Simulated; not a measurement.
# K2PdBr4: one candidate structure, part 2 of 3

Where does K2PdBr4 go from the start given, structure reported for this formula (P4/mmm, No. 123)?

DFT PBE, scalar-relativistic, plane waves, PAW.

**3. Full relaxation**

The input, input.yaml:

```yaml
crystal:
  lattice:
    - [7.409, 0.0, 0.0]
    - [0.0, 7.409, 0.0]
    - [0.0, 0.0, 4.309]
  atoms:
    - { symbol: K, position: [0.5, 0.0, 0.5] }
    - { symbol: K, position: [0.0, 0.5, 0.5] }
    - { symbol: Pd, position: [0.0, 0.0, 0.0] }
    - { symbol: Br, position: [0.23323, 0.23323, 0.0] }
    - { symbol: Br, position: [0.76677, 0.23323, 0.0] }
    - { symbol: Br, position: [0.76677, 0.76677, 0.0] }
    - { symbol: Br, position: [0.23323, 0.76677, 0.0] }
basis:
  ecutwfc: 420
kpoints:
  mp_grid: { grid: [4, 4, 6] }
hamiltonian:
  xc: pbe
scf:
  occupations: { method: gaussian, width: 0.02 }
output:
  forces: true
  stress: true
  eigenvalues: true
relax:
  adjacent_minimum: "off"
  f_tol: 0.01
  max_steps: 80
  cell: { stress_tol: 0.05 }
```

Launch:

```console
> dft run input.yaml --threads 1 --pin off --max-ram 2560MiB --backend cpu --events-out ev --progress --plain --runs-dir out
```

Standard output:

```text
Warning: RAYON_NUM_THREADS=1 ignored (pool sized by the plan → 1); use --threads N
Engine: dft, aarch64-unknown-linux-gnu
Pseudopotentials: kind: paw
Pseudopotential: K, paw, valence charge 9, recommended cutoff 420 eV (normal), K.paw
Pseudopotential: Pd, paw, valence charge 18, recommended cutoff 420 eV (normal), Pd.paw
Pseudopotential: Br, paw, valence charge 7, recommended cutoff 420 eV (normal), Br.paw
Functional definition: PBE
  parameter kappa = 0.804
  parameter beta = 0.06672455060314922
  exchange = pbe_x(kappa = kappa, mu = beta*pi^2/3)
  correlation = pbe_c(beta = beta)
Crystal: 7 atoms, lattice volume = 236.535 Å³
Basis set: ecut = 420 eV, 4615 PW (Γ), exchange–correlation on 100×100×60 points (8 copies of the dense FFT grid, shifted against one another)
Bands: 39, of which v1, the nominal top of the filled ones, is band 32 counted from 1 (31 counted from 0)
Symmetry: 16 space group operations
Space group: P4/mmm (ITA 123), of the structure as read, at distance tolerance 6.2e-5 Å
k-points: 24 of 96
Non-local potential: K, projectors of the file, l = 0: 3, l = 1: 2, l = 2: 2
Non-local potential: Pd, projectors of the file, l = 0: 2, l = 1: 2, l = 2: 2, l = 3: 1
Non-local potential: Br, projectors of the file, l = 0: 2, l = 1: 2, l = 2: 2
PAW form: soft (Blöchl's): semilocal exchange-correlation on the pseudo side does not see the compensation charge
PAW one-centre angular grid: K, 110 points (default); XC on 64 Gauss nodes
PAW one-centre angular grid: Pd, 590 points (default); XC on 64 Gauss nodes
PAW one-centre angular grid: Br, 110 points (default); XC on 64 Gauss nodes
Initial density: superposition of atomic densities (neutral atoms: chi_scale 0, normalization atom), corrected by the library's trained network
Initial wavefunctions: pseudopotential atomic-orbital guess
Functional: x = pbe(κ = 0.804, μ = 0.2195149727645171), c = pbe(β = 0.06672455060314922)
SCF iter   1: F=—  HF=-21189.435185 eV  |F-HF|=—  |Δ(HF+E_count)|=         —  Δρ=5.73e-4  dr2=3.82e-4  ethr=1.77e-3  ⟨swp⟩=9.0  Hψ=4746  notcnv=0
preconditioner: auto → Resta (q_TF=auto, 2.194 Å⁻¹)  ε∞=3.2  [insulator: Δε(μ)=1.209 eV  Ē_g=11.729 eV  σ=0.020 eV  W_gap=1.00  n_scr=38 (ndim 8)  ℏωp=17.4 eV  f_vac=0.131  D(μ)=0.00/eV (n_scr^D=0)  ε∞_Penn≈3.2]
SCF iter   2: F=—  HF=-21189.438417 eV  |F-HF|=—  |Δ(HF+E_count)|=   3.23e-3  Δρ=3.48e-4  dr2=2.63e-4  ethr=5.97e-7  ⟨swp⟩=3.2  Hψ=2608  notcnv=0  defer=52
SCF iter   3: F=—  HF=-21189.438624 eV  |F-HF|=—  |Δ(HF+E_count)|=   2.07e-4  Δρ=2.15e-4  dr2=5.59e-5  ethr=4.10e-7  ⟨swp⟩=2.0  Hψ=1331  notcnv=0  defer=52
SCF iter   4: F=—  HF=-21189.438318 eV  |F-HF|=—  |Δ(HF+E_count)|=   3.06e-4  Δρ=1.01e-4  dr2=1.65e-5  ethr=8.73e-8  ⟨swp⟩=2.0  Hψ=1665  notcnv=0  defer=52
SCF iter   5: F=—  HF=-21189.438356 eV  |F-HF|=—  |Δ(HF+E_count)|=   3.81e-5  Δρ=1.98e-5  dr2=1.72e-6  ethr=2.58e-8  ⟨swp⟩=2.0  Hψ=1574  notcnv=0  defer=52
SCF iter   6: F=—  HF=-21189.438357 eV  |F-HF|=—  |Δ(HF+E_count)|=   8.19e-7  Δρ=4.73e-6  dr2=1.17e-7  ethr=2.68e-9  ⟨swp⟩=2.0  Hψ=1231  notcnv=0  defer=52
SCF iter   7: F=-21189.438357 eV  HF=-21189.438357 eV  |F-HF|=5.20e-10  |Δ(HF+E_count)|=   8.48e-8  Δρ=7.39e-7  dr2=2.90e-9  ethr=1.56e-10  ⟨swp⟩=12.5  Hψ=4421  notcnv=0
SCF 1 converged in 7 iterations: F = -21189.438357 eV  dr2 = 2.90e-9
relax step   1: F+E_penalty+E_count = -21189.43835727 eV  Δ(F+E_penalty+E_count) = +0.000e0 eV  max|allowed force component| = 1.660e-1 eV/Å  Δτ_max = 0.0000 Å  P = +1.219 GPa  Ω = 236.535 Å³  (7 SCF iters, dr2 threshold 1.00e-7 eV, accepted)
Crystal: 7 atoms, lattice volume = 244.109 Å³
Basis set: ecut = 420 eV, 4775 PW (Γ), exchange–correlation on 100×100×60 points (8 copies of the dense FFT grid, shifted against one another)
Initial density: handed on by an earlier stage of this run
Initial wavefunctions: those handed on with the density
iter 1 solved again at ethr=3.00e-5 eV; its pass at ethr=3.10e-3 eV (dr2=1.92e-2 eV) is discarded
SCF iter   1: F=—  HF=-21189.479445 eV  |F-HF|=—  |Δ(HF+E_count)|=         —  Δρ=1.89e-3  dr2=2.07e-2  ethr=3.00e-5  ⟨swp⟩=3.0  Hψ=5415  notcnv=0
preconditioner: auto → Resta (q_TF=auto, 2.183 Å⁻¹)  ε∞=3.2  [insulator: Δε(μ)=1.139 eV  Ē_g=11.617 eV  σ=0.020 eV  W_gap=1.00  n_scr=38 (ndim 8)  ℏωp=17.1 eV  f_vac=0.139  D(μ)=0.00/eV (n_scr^D=0)  ε∞_Penn≈3.2]
SCF iter   2: F=—  HF=-21189.476020 eV  |F-HF|=—  |Δ(HF+E_count)|=   3.43e-3  Δρ=1.57e-3  dr2=6.74e-3  ethr=3.00e-5  ⟨swp⟩=3.2  Hψ=1578  notcnv=0
SCF iter   3: F=—  HF=-21189.474778 eV  |F-HF|=—  |Δ(HF+E_count)|=   1.24e-3  Δρ=4.27e-4  dr2=1.29e-3  ethr=1.05e-5  ⟨swp⟩=2.0  Hψ=1419  notcnv=0
SCF iter   4: F=—  HF=-21189.474193 eV  |F-HF|=—  |Δ(HF+E_count)|=   5.86e-4  Δρ=1.34e-4  dr2=1.15e-4  ethr=2.01e-6  ⟨swp⟩=2.5  Hψ=1584  notcnv=0
SCF iter   5: F=—  HF=-21189.473702 eV  |F-HF|=—  |Δ(HF+E_count)|=   4.91e-4  Δρ=3.82e-5  dr2=6.72e-6  ethr=1.79e-7  ⟨swp⟩=2.8  Hψ=1776  notcnv=0
SCF iter   6: F=-21189.473701 eV  HF=-21189.473701 eV  |F-HF|=4.43e-8  |Δ(HF+E_count)|=   7.98e-7  Δρ=8.92e-6  dr2=4.82e-7  ethr=1.09e-9  ⟨swp⟩=6.7  Hψ=4803  notcnv=0
SCF 2 converged in 6 iterations: F = -21189.473701 eV  dr2 = 4.82e-7
relax step   2: F+E_penalty+E_count = -21189.47370077 eV  Δ(F+E_penalty+E_count) = -3.534e-2 eV  max|allowed force component| = 3.639e-2 eV/Å  Δτ_max = 0.0066 Å  P = +0.246 GPa  Ω = 244.109 Å³  energy of the carried Pulay correction = -6.440e-4 eV  (6 SCF iters, dr2 threshold 7.00e-7 eV, accepted)
Crystal: 7 atoms, lattice volume = 251.069 Å³
Basis set: ecut = 420 eV, 4943 PW (Γ), exchange–correlation on 100×100×60 points (8 copies of the dense FFT grid, shifted against one another)
iter 1 solved again at ethr=1.27e-5 eV; its pass at ethr=3.10e-3 eV (dr2=8.14e-3 eV) is discarded
SCF iter   1: F=—  HF=-21189.485641 eV  |F-HF|=—  |Δ(HF+E_count)|=         —  Δρ=1.55e-3  dr2=8.66e-3  ethr=1.27e-5  ⟨swp⟩=3.0  Hψ=5572  notcnv=0
preconditioner: auto → Resta (q_TF=auto, 2.172 Å⁻¹)  ε∞=3.1  [insulator: Δε(μ)=1.181 eV  Ē_g=11.575 eV  σ=0.020 eV  W_gap=1.00  n_scr=38 (ndim 8)  ℏωp=16.9 eV  f_vac=0.150  D(μ)=0.00/eV (n_scr^D=0)  ε∞_Penn≈3.1]
SCF iter   2: F=—  HF=-21189.483663 eV  |F-HF|=—  |Δ(HF+E_count)|=   1.98e-3  Δρ=9.42e-4  dr2=2.95e-3  ethr=1.27e-5  ⟨swp⟩=3.2  Hψ=1733  notcnv=0
SCF iter   3: F=—  HF=-21189.483010 eV  |F-HF|=—  |Δ(HF+E_count)|=   6.53e-4  Δρ=5.21e-4  dr2=1.28e-3  ethr=4.60e-6  ⟨swp⟩=2.0  Hψ=1370  notcnv=0
SCF iter   4: F=—  HF=-21189.482578 eV  |F-HF|=—  |Δ(HF+E_count)|=   4.32e-4  Δρ=1.28e-4  dr2=8.39e-5  ethr=2.00e-6  ⟨swp⟩=2.2  Hψ=1362  notcnv=0
SCF iter   5: F=—  HF=-21189.482044 eV  |F-HF|=—  |Δ(HF+E_count)|=   5.34e-4  Δρ=2.99e-5  dr2=4.05e-6  ethr=1.31e-7  ⟨swp⟩=2.5  Hψ=1466  notcnv=0
SCF iter   6: F=-21189.482044 eV  HF=-21189.482044 eV  |F-HF|=5.82e-8  |Δ(HF+E_count)|=   2.60e-7  Δρ=5.62e-6  dr2=1.36e-7  ethr=6.71e-10  ⟨swp⟩=6.5  Hψ=4947  notcnv=0
SCF 3 converged in 6 iterations: F = -21189.482044 eV  dr2 = 1.36e-7
relax step   3: F+E_penalty+E_count = -21189.48204375 eV  Δ(F+E_penalty+E_count) = -8.343e-3 eV  max|allowed force component| = 5.032e-4 eV/Å  Δτ_max = 0.0239 Å  P = +0.035 GPa  Ω = 251.069 Å³  energy of the carried Pulay correction = -1.218e-3 eV  (6 SCF iters, dr2 threshold 4.30e-7 eV, accepted)
Crystal: 7 atoms, lattice volume = 251.967 Å³
Basis set: ecut = 420 eV, 4951 PW (Γ), exchange–correlation on 100×100×60 points (8 copies of the dense FFT grid, shifted against one another)
iter 1 solved again at ethr=3.17e-7 eV; its pass at ethr=3.10e-3 eV (dr2=2.03e-4 eV) is discarded
SCF iter   1: F=—  HF=-21189.482869 eV  |F-HF|=—  |Δ(HF+E_count)|=         —  Δρ=2.49e-4  dr2=2.89e-4  ethr=3.17e-7  ⟨swp⟩=3.1  Hψ=5106  notcnv=0
preconditioner: auto → Resta (q_TF=auto, 2.171 Å⁻¹)  ε∞=3.1  [insulator: Δε(μ)=1.197 eV  Ē_g=11.572 eV  σ=0.020 eV  W_gap=1.00  n_scr=38 (ndim 8)  ℏωp=16.9 eV  f_vac=0.151  D(μ)=0.00/eV (n_scr^D=0)  ε∞_Penn≈3.1]
SCF iter   2: F=—  HF=-21189.482818 eV  |F-HF|=—  |Δ(HF+E_count)|=   5.07e-5  Δρ=1.78e-4  dr2=9.74e-5  ethr=3.17e-7  ⟨swp⟩=2.0  Hψ=1680  notcnv=0
SCF iter   3: F=—  HF=-21189.482581 eV  |F-HF|=—  |Δ(HF+E_count)|=   2.37e-4  Δρ=5.51e-5  dr2=1.80e-5  ethr=1.52e-7  ⟨swp⟩=2.0  Hψ=1305  notcnv=0
SCF iter   4: F=—  HF=-21189.482284 eV  |F-HF|=—  |Δ(HF+E_count)|=   2.97e-4  Δρ=1.47e-5  dr2=1.66e-6  ethr=2.81e-8  ⟨swp⟩=2.4  Hψ=1460  notcnv=0
SCF iter   5: F=—  HF=-21189.482283 eV  |F-HF|=—  |Δ(HF+E_count)|=   6.35e-7  Δρ=3.36e-6  dr2=6.97e-8  ethr=2.59e-9  ⟨swp⟩=2.5  Hψ=1575  notcnv=0
SCF iter   6: F=-21189.482283 eV  HF=-21189.482283 eV  |F-HF|=2.66e-9  |Δ(HF+E_count)|=   9.22e-9  Δρ=1.10e-6  dr2=5.11e-9  ethr=3.35e-11  ⟨swp⟩=7.1  Hψ=4187  notcnv=0
SCF 4 converged in 6 iterations: F = -21189.482283 eV  dr2 = 5.11e-9
relax step   4: F+E_penalty+E_count = -21189.48228297 eV  Δ(F+E_penalty+E_count) = -2.392e-4 eV  max|allowed force component| = 1.295e-4 eV/Å  Δτ_max = 0.0002 Å  P = -0.001 GPa  Ω = 251.967 Å³  energy of the carried Pulay correction = -1.291e-3 eV  (6 SCF iters, dr2 threshold 2.14e-8 eV, accepted)
Crystal: 7 atoms, lattice volume = 252.123 Å³
iter 1 solved again at ethr=1.13e-7 eV; its pass at ethr=3.10e-3 eV (dr2=7.25e-5 eV) is discarded
SCF iter   1: F=—  HF=-21189.482854 eV  |F-HF|=—  |Δ(HF+E_count)|=         —  Δρ=1.39e-4  dr2=5.59e-5  ethr=1.13e-7  ⟨swp⟩=3.0  Hψ=4986  notcnv=0
preconditioner: auto → Resta (q_TF=auto, 2.171 Å⁻¹)  ε∞=3.1  [insulator: Δε(μ)=1.200 eV  Ē_g=11.571 eV  σ=0.020 eV  W_gap=1.00  n_scr=38 (ndim 8)  ℏωp=16.9 eV  f_vac=0.151  D(μ)=0.00/eV (n_scr^D=0)  ε∞_Penn≈3.1]
SCF iter   2: F=—  HF=-21189.482635 eV  |F-HF|=—  |Δ(HF+E_count)|=   2.19e-4  Δρ=9.06e-5  dr2=1.95e-5  ethr=8.73e-8  ⟨swp⟩=2.0  Hψ=1680  notcnv=0
SCF iter   3: F=—  HF=-21189.482625 eV  |F-HF|=—  |Δ(HF+E_count)|=   1.05e-5  Δρ=3.91e-5  dr2=2.28e-6  ethr=3.04e-8  ⟨swp⟩=2.0  Hψ=1307  notcnv=0
SCF iter   4: F=—  HF=-21189.482339 eV  |F-HF|=—  |Δ(HF+E_count)|=   2.86e-4  Δρ=6.33e-6  dr2=9.56e-8  ethr=3.56e-9  ⟨swp⟩=2.1  Hψ=1298  notcnv=0
SCF iter   5: F=—  HF=-21189.482339 eV  |F-HF|=—  |Δ(HF+E_count)|=   6.08e-8  Δρ=1.15e-6  dr2=4.87e-9  ethr=1.49e-10  ⟨swp⟩=2.0  Hψ=1397  notcnv=0
SCF iter   6: F=—  HF=-21189.482339 eV  |F-HF|=—  |Δ(HF+E_count)|=   3.82e-9  Δρ=3.33e-7  dr2=3.55e-10  ethr=7.60e-12  ⟨swp⟩=2.5  Hψ=1611  notcnv=0
SCF iter   7: F=-21189.482339 eV  HF=-21189.482339 eV  |F-HF|=1.82e-11  |Δ(HF+E_count)|=  1.82e-10  Δρ=1.09e-7  dr2=4.02e-11  ethr=1.00e-12  ⟨swp⟩=5.1  Hψ=3636  notcnv=0
SCF 5 converged in 7 iterations: F = -21189.482339 eV  dr2 = 4.02e-11
relax step   5: F+E_penalty+E_count = -21189.48233928 eV  Δ(F+E_penalty+E_count) = -5.631e-5 eV  max|allowed force component| = 3.277e-4 eV/Å  Δτ_max = 0.0014 Å  P = -0.006 GPa  Ω = 252.123 Å³  energy of the carried Pulay correction = -1.304e-3 eV  (7 SCF iters, accepted)
Basis set: ecut = 420 eV, 4951 PW (Γ), exchange–correlation on 108×108×60 points (8 copies of the dense FFT grid, shifted against one another)
Initial wavefunctions: pseudopotential atomic-orbital guess (no wavefunctions were taken with the density)
iter 1 solved again at ethr=8.01e-7 eV; its pass at ethr=3.10e-3 eV (dr2=5.13e-4 eV) is discarded
SCF iter   1: F=—  HF=-21189.481912 eV  |F-HF|=—  |Δ(HF+E_count)|=         —  Δρ=1.16e-4  dr2=2.13e-6  ethr=8.01e-7  ⟨swp⟩=4.0  Hψ=7498  notcnv=0
preconditioner: auto → Resta (q_TF=auto, 2.171 Å⁻¹)  ε∞=3.1  [insulator: Δε(μ)=1.198 eV  Ē_g=11.567 eV  σ=0.020 eV  W_gap=1.00  n_scr=38 (ndim 8)  ℏωp=16.9 eV  f_vac=0.151  D(μ)=0.00/eV (n_scr^D=0)  ε∞_Penn≈3.1]
SCF iter   2: F=—  HF=-21189.483009 eV  |F-HF|=—  |Δ(HF+E_count)|=   1.10e-3  Δρ=5.75e-5  dr2=4.35e-7  ethr=3.32e-9  ⟨swp⟩=3.0  Hψ=1969  notcnv=0
SCF iter   3: F=—  HF=-21189.483393 eV  |F-HF|=—  |Δ(HF+E_count)|=   3.84e-4  Δρ=1.01e-5  dr2=1.63e-7  ethr=6.80e-10  ⟨swp⟩=3.0  Hψ=1983  notcnv=0
SCF iter   4: F=—  HF=-21189.483400 eV  |F-HF|=—  |Δ(HF+E_count)|=   7.39e-6  Δρ=4.95e-6  dr2=3.20e-8  ethr=2.55e-10  ⟨swp⟩=2.0  Hψ=1680  notcnv=0
SCF iter   5: F=—  HF=-21189.483403 eV  |F-HF|=—  |Δ(HF+E_count)|=   2.34e-6  Δρ=1.62e-6  dr2=4.78e-9  ethr=5.00e-11  ⟨swp⟩=2.0  Hψ=1317  notcnv=0
SCF iter   6: F=—  HF=-21189.483403 eV  |F-HF|=—  |Δ(HF+E_count)|=   2.74e-7  Δρ=3.41e-7  dr2=5.49e-10  ethr=7.47e-12  ⟨swp⟩=2.0  Hψ=1399  notcnv=0
SCF iter   7: F=-21189.483403 eV  HF=-21189.483403 eV  |F-HF|=3.27e-11  |Δ(HF+E_count)|=   4.65e-9  Δρ=4.92e-8  dr2=1.20e-11  ethr=1.00e-12  ⟨swp⟩=3.6  Hψ=3886  notcnv=0
SCF 6 converged in 7 iterations: F = -21189.483403 eV  dr2 = 1.20e-11
relax step   6: F+E_penalty+E_count = -21189.48340299 eV  Δ(F+E_penalty+E_count) = -1.064e-3 eV  max|allowed force component| = 4.799e-4 eV/Å  Δτ_max = 0.0000 Å  P = -0.010 GPa  Ω = 252.123 Å³  stress off target by 1.33e-2 GPa  SCF on the basis re-selected at this cell (its energy is not comparable with the rows above)  (7 SCF iters)
basis re-selected at this cell: Δ(F+E_penalty+E_count) = -1.064e-3 eV, ΔP = -0.004 GPa vs the last step (what re-selecting the basis moved, of the pressure what is left beyond the Pulay correction that the steps carried, after the strain that the cell walked since its last selection, with what the two solves' SCF thresholds leave and, on support functions, any second-order correction that the steps lacked; it is no measure of the basis error at this ecutwfc). The dense FFT grid was sized anew with the basis: this SCF ran on 54×54×30 points, the steps before it on 50×50×30, so part of this shift can come from that change (see relax.cell in the input reference). This SCF's stress stands 1.33e-2 GPa from its target on what of the cell is left free (relax.cell.stress_tol is 5.00e-2 GPa) and its largest allowed force component is 4.80e-4 eV/Å (relax.f_tol is 1.00e-2 eV/Å): within both
SCF converged after 7 iterations
Free energy (F): -21189.483403 eV
Harris-Foulkes:  -21189.483403 eV  (|F-HF|=3.27e-11)
Internal energy: -21189.483403 eV  (E = F + TS)
E sigma→0 (E₀):  -21189.483403 eV
Fermi energy:    2.758932 eV
--- Per-component energies (eV) ---
  E_band       = -749.490766
  E_kinetic    = 1553.980300
  E_local      = -6845.387882  (includes V_loc(G=0)·N_el)
  E_nonlocal   = 523.873654
  E_hartree    = 2703.108889
  E_xc         = -1495.922200
  E_vxc        = -954.106484  (∫ρ·V_xc dr)
  E_paw        = -14300.984552  (= ΣΔE_a)
  E_vpaw       = -434.068352  (= ΣTr[D̂ρ^β])
  E_aug_tail   = 0.000223  (compensation charges beyond the density's cutoff)
  E_ewald      = -3328.151834
  E_smearing   = -0.000000  (= −TS)
  E_closure    = 0.000000  (closes the sum)
  Σ components = -21189.483403   (vs F -21189.483403, Δ=0.00e0)
--- Forces (eV/Å), atoms counted from 1 ---
  atom   1  K     -0.00000000     0.00000000     0.00000000
  atom   2  K      0.00000000     0.00000000     0.00000000
  atom   3  Pd     0.00000000    -0.00000000     0.00000000
  atom   4  Br    -0.00047994    -0.00047994     0.00000000
  atom   5  Br     0.00047994    -0.00047994     0.00000000
  atom   6  Br     0.00047994     0.00047994     0.00000000
  atom   7  Br    -0.00047994     0.00047994     0.00000000
  max |Σ_I F_I| component: 1.04e-17 eV/Å
--- Stress (GPa, compression-positive) ---
       -0.013348       0.000000       0.000000
        0.000000      -0.013348       0.000000
        0.000000       0.000000      -0.003473
  P = ⅓ Tr σ = -0.0101 GPa (-0.101 kbar)
--- Band table (eV; the first three rows and the last of 24) ---
  k-point 0: bands = ["-81.0079", "-47.0500", "-47.0500", "-46.1389", "-26.6659", "-26.6652", "-11.8341", "-11.5336", "-11.5336", "-11.3317", "-10.1650", "-10.1650", "-10.1271", "-10.1213", "-10.0655", "-10.0655", "-1.8235", "-1.4480", "-1.3833", "-0.4217", "-0.4217", "0.1337", "0.1337", "0.6431", "1.2695", "1.2916", "1.2916", "1.3549", "1.4820", "1.7070", "2.0958", "2.0958", "4.1733", "5.8325", "7.2105", "8.4998", "8.4998", "8.6774", "9.0570"]
  k-point 1: bands = ["-81.0079", "-47.0500", "-47.0500", "-46.1389", "-26.6650", "-26.6644", "-11.8411", "-11.5069", "-11.5069", "-11.3216", "-10.1617", "-10.1617", "-10.1423", "-10.1165", "-10.0877", "-10.0877", "-1.7969", "-1.4425", "-1.3275", "-0.4175", "-0.4175", "0.0309", "0.0309", "0.3348", "1.0805", "1.2852", "1.2852", "1.3890", "1.6262", "1.7313", "2.0271", "2.0271", "4.1828", "6.2501", "7.4823", "8.1528", "8.8309", "8.8309", "8.9490"]
  k-point 2: bands = ["-81.0079", "-47.0500", "-47.0500", "-46.1391", "-26.6634", "-26.6629", "-11.8554", "-11.4502", "-11.4502", "-11.3012", "-10.1839", "-10.1571", "-10.1571", "-10.1334", "-10.1334", "-10.0945", "-1.7430", "-1.4311", "-1.2160", "-0.4096", "-0.4096", "-0.1686", "-0.1686", "-0.1426", "0.7413", "1.2742", "1.2742", "1.4644", "1.7810", "1.8726", "1.9136", "1.9136", "4.2020", "6.9582", "7.1557", "8.2306", "8.4878", "9.1938", "9.1938"]
  k-point 23: bands = ["-81.0079", "-47.0500", "-47.0500", "-46.1391", "-26.6623", "-26.6623", "-11.6999", "-11.4814", "-11.4814", "-11.3876", "-10.1716", "-10.1587", "-10.1558", "-10.1400", "-10.1214", "-10.1214", "-1.6902", "-1.3363", "-0.9855", "-0.3885", "-0.3885", "-0.0062", "-0.0062", "0.0171", "0.4983", "0.7511", "0.7511", "1.0128", "1.8027", "1.8027", "1.8341", "2.0680", "3.4900", "7.3176", "8.7654", "8.9713", "8.9713", "9.4065", "9.4719"]
--- Relaxed structure (5 steps of the walk, 5 accepted, 1 SCFs on fresh bases) ---
  F+E_penalty+E_count = -21189.48340299 eV   max|allowed force component| = 4.799e-4 eV/Å   (the final SCF, on the basis selected at the relaxed cell)
  cell:  # Å, volume = 252.1232 Å³
    - [7.543329657833897, -9.80596749373167e-34, 0.0]
    - [-9.80596749373167e-34, 7.543329657833897, 0.0]
    - [0.0, 0.0, 4.430845227200142]
  atoms:
    - { symbol: K, position: [0.5, 1.5051685482705652e-19, 0.5] }
    - { symbol: K, position: [5.017228494235208e-20, 0.5, 0.5] }
    - { symbol: Pd, position: [5.017228494235218e-20, 1.5051685482705652e-19, 0.0] }
    - { symbol: Br, position: [0.2316927126040464, 0.2316927126040464, 0.0] }
    - { symbol: Br, position: [0.7683072873959538, 0.2316927126040464, 0.0] }
    - { symbol: Br, position: [0.7683072873959538, 0.7683072873959538, 0.0] }
    - { symbol: Br, position: [0.2316927126040464, 0.7683072873959538, 0.0] }
```

Run time: 90 s. Hardware: 1 thread of Arm Neoverse V1, shared host; peak memory 0.54 GiB.

Relaxation path:

```
step  energy from step 1 (eV/cell)  largest force component (eV/Å)  pressure (GPa)  volume (Å³)
   1                        0.0000                          0.1660            1.22       236.54
   2                       -0.0353                          0.0364            0.25       244.11
   3                       -0.0437                          0.0005            0.03       251.07
   4                       -0.0439                          0.0001            0.00       251.97
   5                       -0.0440                          0.0003           -0.01       252.12
   6                       -0.0450                          0.0005           -0.01       252.12
```

Step 1 is the start. Step 6 repeats the geometry before it on a plane-wave basis chosen anew for that cell, so its energy need not be comparable with the rows above.

|  | before | after | change |
| --- | --- | --- | --- |
| a (Å) | 7.409 | 7.543 | +1.8 % |
| b (Å) | 7.409 | 7.543 | +1.8 % |
| c (Å) | 4.309 | 4.431 | +2.8 % |
| volume (Å³/atom) | 33.79 | 36.02 | +6.6 % |
| shortest distance (Å) | 2.444 | 2.472 | +1.1 % |
| space group (0.01 Å) | P4/mmm | P4/mmm | same |

Forces and stress were held to the start's 16 operations: a distortion of lower symmetry was not tested.

(Continued in part 3 of 3.)
